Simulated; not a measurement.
Here is a calculation.

input.yaml

```yaml
crystal:
  lattice:
    - [0.0, 2.7255, 2.7255]
    - [2.7255, 0.0, 2.7255]
    - [2.7255, 2.7255, 0.0]
  atoms:
    - { symbol: P, position: [0.75, 0.75, 0.75] }
    - { symbol: Al, position: [0.0, 0.0, 0.0] }
kpoints:
  mp_grid: { grid: [8, 8, 8] }
scf:
  occupations: { method: fermi_dirac, width: 0.05 }
hamiltonian:
  xc: pbe
  pseudopotentials: { kind: all_electron, lapw: { basis_error: 0.001 } }
output:
  forces: true
  stress: true
relax:
  f_tol: 0.005
  max_steps: 60
  cell: {}
```

Potentials or basis: all-electron LAPW, scalar-relativistic.

The run is started by

```console
$ dft run input.yaml --threads 1 --pin off --max-ram 3072MiB --backend cpu --events-out ev --progress --plain --runs-dir out
```

Predict the band gap on the k mesh.

1.63 eV.

Estimate the relaxed volume.

20.87 Å³/atom.

What does it give for the relaxed cell?

a = 3.893 Å, b = 3.893 Å, c = 3.893 Å, α = 60.00°, β = 60.00°, γ = 60.00°.

Final structure:
```
P Al
1.0
     0.00000    2.75311    2.75311
     2.75311    0.00000    2.75311
     2.75311    2.75311    0.00000
P Al
1 1
Direct
  0.75000 0.75000 0.75000
  0.00000 0.00000 0.00000
```

A k mesh can miss the band edges. PBE usually gives volumes a little too large and moduli too small.

Time and hardware: the PBE cell relaxation behind this (2 atoms in its input) took 21 s of wall time on one thread of Intel Xeon at 2.5 GHz (Skylake/Cascade Lake), with a peak memory of 0.27 GiB. The host was shared, so the time is rough. The program was a development build.
